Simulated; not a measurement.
# CuPd (Skaergaardite) (Pm-3m): equation of state

Aim: energy against volume of CuPd (Skaergaardite) in PBE, for its equilibrium volume and stiffness.

Everything below comes from runs of the program. Logs are shortened: lines on timing, memory, paths and dates and some standing lists are left out, and cuts for length are marked.

## Step 1: The structure

The structure is cubic, space group Pm-3m (No. 221). Conventional cell: a = 2.988 Å, b = 2.988 Å, c = 2.988 Å, α = 90.00°, β = 90.00°, γ = 90.00°. Pd (site symmetry m-3m) is surrounded by 8 Cu at 2.59 Å. Cu (site symmetry m-3m) is surrounded by 8 Pd at 2.59 Å.

## Step 2: Single point, PBE, 12.54 Å³/atom (volume scaled by 0.94)

File input.yaml:

```yaml
crystal:
  lattice:
    - [2.9270032928, 0.0, 0.0]
    - [0.0, 2.9270032928, 0.0]
    - [0.0, 0.0, 2.9270032928]
  atoms:
    - { symbol: Pd, position: [0.5, 0.5, 0.5] }
    - { symbol: Cu, position: [0.0, 0.0, 0.0] }
hamiltonian:
  xc: pbe
  pseudopotentials: { kind: paw }
kpoints:
  mp_grid: { grid: [9, 9, 9] }
scf:
  occupations: { method: fermi_dirac, width: 0.05 }
output:
  forces: true
  stress: true
  eigenvalues: true
```

Potentials or basis: built-in PAW.

Started as:

```sh
dft run input.yaml --threads 2 --pin off --max-ram 5120MiB --backend cpu --events-out ev --progress --plain --runs-dir out
```

The log of the run:

```text
Warning: RAYON_NUM_THREADS=2 ignored (pool sized by the plan → 2); use --threads N
Engine: dft, aarch64-unknown-linux-gnu
Pseudopotentials: kind: paw
Pseudopotential: Pd, paw, valence charge 18, recommended cutoff 420 eV (normal), Pd.paw
Pseudopotential: Cu, paw, valence charge 19, recommended cutoff 420 eV (normal), Cu.paw
Functional definition: PBE
  parameter kappa = 0.804
  parameter beta = 0.06672455060314922
  exchange = pbe_x(kappa = kappa, mu = beta*pi^2/3)
  correlation = pbe_c(beta = beta)
Crystal: 2 atoms, lattice volume = 25.077 Å³
Basis set: ecut = 420 eV, 461 PW (Γ), exchange–correlation on 40×40×40 points (8 copies of the dense FFT grid, shifted against one another)
Bands: 23, of which v1, the nominal top of the filled ones, is band 19 counted from 1 (18 counted from 0)
Symmetry: 48 space group operations
Space group: Pm-3m (ITA 221), of the structure as read, at distance tolerance 2.9e-5 Å
k-points: 35 of 729
Non-local potential: Pd, projectors of the file, l = 0: 2, l = 1: 2, l = 2: 2, l = 3: 1
Non-local potential: Cu, projectors of the file, l = 0: 3, l = 1: 2, l = 2: 3, l = 3: 1
PAW form: soft (Blöchl's): semilocal exchange-correlation on the pseudo side does not see the compensation charge
PAW one-centre angular grid: Pd, 590 points (default); XC on 64 Gauss nodes
PAW one-centre angular grid: Cu, 590 points (default); XC on 64 Gauss nodes
Initial density: superposition of atomic densities (neutral atoms: chi_scale 0, normalization atom), corrected by the library's trained network
Initial wavefunctions: pseudopotential atomic-orbital guess
Functional: x = pbe(κ = 0.804, μ = 0.2195149727645171), c = pbe(β = 0.06672455060314922)
SCF iter   1: F=—  HF=-13598.141122 eV  |F-HF|=—  |Δ(HF+E_count)|=         —  Δρ=4.49e-3  dr2=5.28e-3  ethr=1.77e-3  ⟨swp⟩=6.0  Hψ=3367  notcnv=0
preconditioner: auto → none  [metal: Δε(μ)=0.051 eV  Ē_g=11.183 eV  σ=0.050 eV  W_gap=0.24  n_scr=6 (ndim 8)  ℏωp=34.0 eV  f_vac=0.000  D(μ)=1.57/eV (n_scr^D=18)  sad-step TF]
SCF iter   2: F=—  HF=-13598.141134 eV  |F-HF|=—  |Δ(HF+E_count)|=   1.18e-5  Δρ=2.61e-3  dr2=2.23e-3  ethr=1.43e-5  ⟨swp⟩=2.0  Hψ=1341  notcnv=0
SCF iter   3: F=—  HF=-13598.140823 eV  |F-HF|=—  |Δ(HF+E_count)|=   3.11e-4  Δρ=9.92e-4  dr2=1.23e-4  ethr=6.02e-6  ⟨swp⟩=2.2  Hψ=1079  notcnv=0
SCF iter   4: F=—  HF=-13598.140791 eV  |F-HF|=—  |Δ(HF+E_count)|=   3.15e-5  Δρ=1.44e-4  dr2=6.07e-6  ethr=3.32e-7  ⟨swp⟩=2.0  Hψ=1175  notcnv=0
SCF iter   5: F=—  HF=-13598.140762 eV  |F-HF|=—  |Δ(HF+E_count)|=   2.87e-5  Δρ=1.81e-5  dr2=4.97e-8  ethr=1.64e-8  ⟨swp⟩=2.3  Hψ=1134  notcnv=0
SCF iter   6: F=-13598.140762 eV  HF=-13598.140762 eV  |F-HF|=2.00e-11  |Δ(HF+E_count)|=   3.25e-8  Δρ=4.03e-6  dr2=1.80e-9  ethr=1.34e-10  ⟨swp⟩=2.9  Hψ=2731  notcnv=0
SCF 1 converged in 6 iterations: F = -13598.140762 eV  dr2 = 1.80e-9
SCF converged after 6 iterations
Free energy (F): -13598.140762 eV
Harris-Foulkes:  -13598.140762 eV  (|F-HF|=2.00e-11)
Internal energy: -13598.127494 eV  (E = F + TS)
E sigma→0 (E₀):  -13598.134128 eV
Entropy (-TS):   -0.013269 eV (-6.634 meV/atom)
Fermi energy:    19.495647 eV
--- Per-component energies (eV) ---
  E_band       = -436.199476
  E_kinetic    = 817.101437
  E_local      = -5690.085534  (includes V_loc(G=0)·N_el)
  E_nonlocal   = 608.369161
  E_hartree    = 2470.247765
  E_xc         = -259.593646
  E_vxc        = -329.069479  (∫ρ·V_xc dr)
  E_paw        = -5414.183057  (= ΣΔE_a)
  E_vpaw       = -783.014814  (= ΣTr[D̂ρ^β])
  E_aug_tail   = 0.000493  (compensation charges beyond the density's cutoff)
  E_ewald      = -6129.984114
  E_smearing   = -0.013269  (= −TS)
  E_closure    = -0.000000  (closes the sum)
  Σ components = -13598.140762   (vs F -13598.140762, Δ=0.00e0)
--- Forces (eV/Å), atoms counted from 1 ---
  atom   1  Pd     0.00000000    -0.00000000     0.00000000
  atom   2  Cu    -0.00000000     0.00000000     0.00000000
  max |Σ_I F_I| component: 8.03e-29 eV/Å
--- Stress (GPa, compression-positive) ---
       17.212579       0.000000       0.000000
        0.000000      17.212579       0.000000
        0.000000       0.000000      17.212579
  P = ⅓ Tr σ = 17.2126 GPa (172.126 kbar)
--- Band table (eV; the first three rows and the last of 35) ---
  k-point 0: bands = ["-92.3528", "-64.4375", "-49.7289", "-49.7289", "-49.7289", "-30.1283", "-30.1283", "-30.1283", "11.2627", "14.5432", "14.5432", "16.8610", "16.8610", "16.8610", "18.3103", "18.3103", "19.3826", "19.3826", "19.3826", "28.7122", "28.7122", "28.7122", "36.0959"]
  k-point 1: bands = ["-92.3527", "-64.4366", "-49.7301", "-49.7287", "-49.7287", "-30.1422", "-30.1273", "-30.1273", "11.5121", "14.6452", "14.6742", "16.8583", "16.8583", "16.9286", "18.2019", "18.3533", "19.1441", "19.1441", "19.3072", "27.3621", "29.2294", "29.2294", "35.8737"]
  k-point 2: bands = ["-92.3526", "-64.4343", "-49.7331", "-49.7285", "-49.7285", "-30.1774", "-30.1248", "-30.1248", "12.2249", "14.9391", "15.0045", "16.8673", "16.8673", "17.1228", "17.8907", "18.4721", "18.5872", "18.5872", "19.0933", "24.8709", "30.6121", "30.6121", "35.3334"]
  k-point 34: bands = ["-92.3511", "-64.4144", "-49.7376", "-49.7375", "-49.7375", "-30.2198", "-30.2197", "-30.2197", "15.1505", "15.2878", "15.2878", "16.6602", "16.6602", "16.6741", "18.1901", "18.1901", "19.2145", "19.2145", "25.6632", "26.6355", "27.3679", "27.3679", "29.9148"]
```

It took 0.55 s on 2 threads of Arm Neoverse V2, shared host; peak memory 0.29 GiB.

What came out:

* Free energy: -13598.1408 eV
* Pressure: 17.2 GPa
* Band gap on the k mesh: none (metal or under the smearing width)

## Step 3: Single point, PBE, 12.81 Å³/atom (volume scaled by 0.96)

Edit input.yaml of step 2 so:

```diff
@@ -2,5 +2,5 @@
   lattice:
-    - [2.9270032928, 0.0, 0.0]
-    - [0.0, 2.9270032928, 0.0]
-    - [0.0, 0.0, 2.9270032928]
+    - [2.9476166712, 0.0, 0.0]
+    - [0.0, 2.9476166712, 0.0]
+    - [0.0, 0.0, 2.9476166712]
   atoms:
```

Potentials or basis: built-in PAW.

Started as:

```sh
dft run input.yaml --threads 2 --pin off --max-ram 5120MiB --backend cpu --events-out ev --progress --plain --runs-dir out
```

Wall time 0.57 s (2 threads of Arm Neoverse V2, shared host); peak memory 0.29 GiB.

The run converged. Its results:

| Property | Result |
| --- | --- |
| Free energy | -13598.1900 eV |
| Pressure | 12.4 GPa |
| Band gap on the k mesh | none (metal or under the smearing width) |

## Step 4: Single point, PBE, 13.07 Å³/atom (volume scaled by 0.98)

Edit input.yaml of step 3 so:

```diff
@@ -2,5 +2,5 @@
   lattice:
-    - [2.9476166712, 0.0, 0.0]
-    - [0.0, 2.9476166712, 0.0]
-    - [0.0, 0.0, 2.9476166712]
+    - [2.9679457045, 0.0, 0.0]
+    - [0.0, 2.9679457045, 0.0]
+    - [0.0, 0.0, 2.9679457045]
   atoms:
```

Started as:

```sh
dft run input.yaml --threads 2 --pin off --max-ram 5120MiB --backend cpu --events-out ev --progress --plain --runs-dir out
```

Run time: 0.57 s. Hardware: 2 threads of Arm Neoverse V2, shared host; peak memory 0.29 GiB.

It converged, with:

```yaml
Free_energy: -13598.2241 eV
Pressure: 8.2 GPa
Band_gap_on_the_k_mesh: none (metal or under the smearing width)
```

## Step 5: Single point, PBE, 13.34 Å³/atom

Edit input.yaml of step 4 so:

```diff
@@ -2,5 +2,5 @@
   lattice:
-    - [2.9679457045, 0.0, 0.0]
-    - [0.0, 2.9679457045, 0.0]
-    - [0.0, 0.0, 2.9679457045]
+    - [2.988, 0.0, 0.0]
+    - [0.0, 2.988, 0.0]
+    - [0.0, 0.0, 2.988]
   atoms:
@@ -19 +19,5 @@
   eigenvalues: true
+  write_density: true
+  write_potential: true
+  elf: true
+  volumetric_format: npy
```

Started as:

```sh
dft run input.yaml --threads 2 --pin off --max-ram 5120MiB --backend cpu --events-out ev --progress --plain --runs-dir out
```

Run time: 0.73 s. Hardware: 2 threads of Arm Neoverse V2, shared host; peak memory 0.29 GiB.

Results (log left out):

| Quantity | Value |
| --- | --- |
| Free energy | -13598.2450 eV |
| Pressure | 4.4 GPa |
| Band gap on the k mesh | none (metal or under the smearing width) |

## Step 6: Single point, PBE, 13.61 Å³/atom (volume scaled by 1.02)

Edit input.yaml of step 5 so:

```diff
@@ -2,5 +2,5 @@
   lattice:
-    - [2.988, 0.0, 0.0]
-    - [0.0, 2.988, 0.0]
-    - [0.0, 0.0, 2.988]
+    - [3.0077886562, 0.0, 0.0]
+    - [0.0, 3.0077886562, 0.0]
+    - [0.0, 0.0, 3.0077886562]
   atoms:
@@ -19,5 +19 @@
   eigenvalues: true
-  write_density: true
-  write_potential: true
-  elf: true
-  volumetric_format: npy
```

Potentials or basis: built-in PAW.

Started as:

```sh
dft run input.yaml --threads 2 --pin off --max-ram 5120MiB --backend cpu --events-out ev --progress --plain --runs-dir out
```

Wall time 0.65 s (2 threads of Arm Neoverse V2, shared host); peak memory 0.29 GiB.

Results (log left out):

```
Free energy            : -13598.2541 eV
Pressure               : 1.1 GPa
Band gap on the k mesh : none (metal or under the smearing width)
```

## Step 7: Single point, PBE, 13.87 Å³/atom (volume scaled by 1.04)

Edit input.yaml of step 6 so:

```diff
@@ -2,5 +2,5 @@
   lattice:
-    - [3.0077886562, 0.0, 0.0]
-    - [0.0, 3.0077886562, 0.0]
-    - [0.0, 0.0, 3.0077886562]
+    - [3.0273202986, 0.0, 0.0]
+    - [0.0, 3.0273202986, 0.0]
+    - [0.0, 0.0, 3.0273202986]
   atoms:
```

Started as:

```sh
dft run input.yaml --threads 2 --pin off --max-ram 5120MiB --backend cpu --events-out ev --progress --plain --runs-dir out
```

Wall time 0.65 s (2 threads of Arm Neoverse V2, shared host); peak memory 0.29 GiB.

Results (log left out):

```yaml
Free_energy: -13598.2528 eV
Pressure: -1.8 GPa
Band_gap_on_the_k_mesh: none (metal or under the smearing width)
```

## Step 8: Single point, PBE, 14.14 Å³/atom (volume scaled by 1.06)

Edit input.yaml of step 7 so:

```diff
@@ -2,5 +2,5 @@
   lattice:
-    - [3.0273202986, 0.0, 0.0]
-    - [0.0, 3.0273202986, 0.0]
-    - [0.0, 0.0, 3.0273202986]
+    - [3.0466031134, 0.0, 0.0]
+    - [0.0, 3.0466031134, 0.0]
+    - [0.0, 0.0, 3.0466031134]
   atoms:
```

Potentials or basis: built-in PAW.

Started as:

```sh
dft run input.yaml --threads 2 --pin off --max-ram 5120MiB --backend cpu --events-out ev --progress --plain --runs-dir out
```

The log of the run:

```text
Warning: RAYON_NUM_THREADS=2 ignored (pool sized by the plan → 2); use --threads N
Engine: dft, aarch64-unknown-linux-gnu
Pseudopotentials: kind: paw
Pseudopotential: Pd, paw, valence charge 18, recommended cutoff 420 eV (normal), Pd.paw
Pseudopotential: Cu, paw, valence charge 19, recommended cutoff 420 eV (normal), Cu.paw
Functional definition: PBE
  parameter kappa = 0.804
  parameter beta = 0.06672455060314922
  exchange = pbe_x(kappa = kappa, mu = beta*pi^2/3)
  correlation = pbe_c(beta = beta)
Crystal: 2 atoms, lattice volume = 28.278 Å³
Basis set: ecut = 420 eV, 515 PW (Γ), exchange–correlation on 48×48×48 points (8 copies of the dense FFT grid, shifted against one another)
Bands: 23, of which v1, the nominal top of the filled ones, is band 19 counted from 1 (18 counted from 0)
Symmetry: 48 space group operations
Space group: Pm-3m (ITA 221), of the structure as read, at distance tolerance 3.0e-5 Å
k-points: 35 of 729
Non-local potential: Pd, projectors of the file, l = 0: 2, l = 1: 2, l = 2: 2, l = 3: 1
Non-local potential: Cu, projectors of the file, l = 0: 3, l = 1: 2, l = 2: 3, l = 3: 1
PAW form: soft (Blöchl's): semilocal exchange-correlation on the pseudo side does not see the compensation charge
PAW one-centre angular grid: Pd, 590 points (default); XC on 64 Gauss nodes
PAW one-centre angular grid: Cu, 590 points (default); XC on 64 Gauss nodes
Initial density: superposition of atomic densities (neutral atoms: chi_scale 0, normalization atom), corrected by the library's trained network
Initial wavefunctions: pseudopotential atomic-orbital guess
Functional: x = pbe(κ = 0.804, μ = 0.2195149727645171), c = pbe(β = 0.06672455060314922)
SCF iter   1: F=—  HF=-13598.241779 eV  |F-HF|=—  |Δ(HF+E_count)|=         —  Δρ=3.13e-3  dr2=2.03e-3  ethr=1.77e-3  ⟨swp⟩=5.9  Hψ=3259  notcnv=0
preconditioner: auto → none  [metal: Δε(μ)=0.035 eV  Ē_g=10.142 eV  σ=0.050 eV  W_gap=0.17  n_scr=6 (ndim 8)  ℏωp=32.0 eV  f_vac=0.000  D(μ)=1.75/eV (n_scr^D=18)  sad-step TF]
SCF iter   2: F=—  HF=-13598.242375 eV  |F-HF|=—  |Δ(HF+E_count)|=   5.95e-4  Δρ=1.53e-3  dr2=6.43e-4  ethr=5.49e-6  ⟨swp⟩=2.1  Hψ=1493  notcnv=0
SCF iter   3: F=—  HF=-13598.242366 eV  |F-HF|=—  |Δ(HF+E_count)|=   8.55e-6  Δρ=5.42e-4  dr2=4.45e-5  ethr=1.74e-6  ⟨swp⟩=2.0  Hψ=1101  notcnv=0
SCF iter   4: F=—  HF=-13598.242355 eV  |F-HF|=—  |Δ(HF+E_count)|=   1.07e-5  Δρ=8.21e-5  dr2=1.94e-6  ethr=1.20e-7  ⟨swp⟩=2.2  Hψ=1194  notcnv=0
iter 5 did not close the SCF: its close was put off for the readings that it lacked (scf_convergence_deferred on its scf_iter line)
SCF iter   5: F=-13598.242355 eV  HF=-13598.242355 eV  |F-HF|=3.08e-8  |Δ(HF+E_count)|=   1.71e-7  Δρ=1.66e-5  dr2=2.41e-8  ethr=5.25e-9  ⟨swp⟩=2.3  Hψ=1185  notcnv=0
SCF iter   6: F=-13598.242355 eV  HF=-13598.242355 eV  |F-HF|=1.39e-9  |Δ(HF+E_count)|=   3.59e-8  Δρ=3.08e-6  dr2=1.21e-9  ethr=6.52e-11  ⟨swp⟩=2.5  Hψ=2879  notcnv=0
SCF 1 converged in 6 iterations: F = -13598.242355 eV  dr2 = 1.21e-9
SCF converged after 6 iterations
Free energy (F): -13598.242355 eV
Harris-Foulkes:  -13598.242355 eV  (|F-HF|=1.39e-9)
Internal energy: -13598.227558 eV  (E = F + TS)
E sigma→0 (E₀):  -13598.234957 eV
Entropy (-TS):   -0.014797 eV (-7.399 meV/atom)
Fermi energy:    16.613411 eV
--- Per-component energies (eV) ---
  E_band       = -530.038893
  E_kinetic    = 812.763876
  E_local      = -6076.240533  (includes V_loc(G=0)·N_el)
  E_nonlocal   = 609.852986
  E_hartree    = 2617.585011
  E_xc         = -257.212002
  E_vxc        = -325.797522  (∫ρ·V_xc dr)
  E_paw        = -5415.636749  (= ΣΔE_a)
  E_vpaw       = -785.790736  (= ΣTr[D̂ρ^β])
  E_aug_tail   = 0.000545  (compensation charges beyond the density's cutoff)
  E_ewald      = -5889.340692
  E_smearing   = -0.014797  (= −TS)
  E_closure    = 0.000000  (closes the sum)
  Σ components = -13598.242355   (vs F -13598.242355, Δ=0.00e0)
--- Forces (eV/Å), atoms counted from 1 ---
  atom   1  Pd     0.00000000     0.00000000    -0.00000000
  atom   2  Cu    -0.00000000    -0.00000000     0.00000000
  max |Σ_I F_I| component: 8.15e-30 eV/Å
--- Stress (GPa, compression-positive) ---
       -4.417402      -0.000000       0.000000
       -0.000000      -4.417402       0.000000
        0.000000       0.000000      -4.417402
  P = ⅓ Tr σ = -4.4174 GPa (-44.174 kbar)
--- Band table (eV; the first three rows and the last of 35) ---
  k-point 0: bands = ["-94.9595", "-67.0219", "-52.3364", "-52.3364", "-52.3364", "-32.7225", "-32.7225", "-32.7225", "9.2635", "12.4994", "12.4994", "14.3944", "14.3944", "14.3944", "15.6047", "15.6047", "16.4872", "16.4872", "16.4872", "25.3288", "25.3288", "25.3288", "32.0593"]
  k-point 1: bands = ["-94.9595", "-67.0214", "-52.3371", "-52.3363", "-52.3363", "-32.7310", "-32.7219", "-32.7219", "9.4896", "12.5861", "12.6067", "14.3935", "14.3935", "14.4511", "15.5179", "15.6394", "16.2959", "16.2959", "16.4257", "23.9924", "25.7754", "25.7754", "31.9336"]
  k-point 2: bands = ["-94.9594", "-67.0201", "-52.3389", "-52.3362", "-52.3362", "-32.7526", "-32.7203", "-32.7203", "10.1410", "12.8355", "12.8739", "14.4046", "14.4046", "14.6139", "15.2675", "15.7346", "15.8427", "15.8427", "16.2511", "21.6002", "26.9865", "26.9865", "31.6060"]
  k-point 34: bands = ["-94.9587", "-67.0092", "-52.3414", "-52.3414", "-52.3414", "-32.7795", "-32.7794", "-32.7794", "12.9872", "13.1114", "13.1114", "14.2231", "14.2231", "14.2342", "15.4903", "15.4903", "16.3513", "16.3513", "22.2039", "23.1243", "23.9124", "23.9124", "26.2213"]
```

Wall time 0.66 s (2 threads of Arm Neoverse V2, shared host); peak memory 0.3 GiB.

Results:

```
Free energy            : -13598.2424 eV
Pressure               : -4.4 GPa
Band gap on the k mesh : none (metal or under the smearing width)
```

## Step 9: Equation of state, PBE

Potentials or basis: built-in PAW.

This step only gathers the single runs of the series.

What came out:

* Equilibrium volume: 13.70 Å³/atom
* Bulk modulus: 153 GPa
* Pressure derivative of the bulk modulus: 5.3

Energy against volume, from the lowest point:
```tsv
volume (Å³/atom)	energy (meV/atom)
12.538	56.68
12.805	32.08
13.072	15.01
13.339	4.57
13.605	0.00
13.872	0.64
14.139	5.88
```

PBE usually gives volumes a little too large and moduli too small. Zero-point motion and thermal expansion aren't in these numbers.
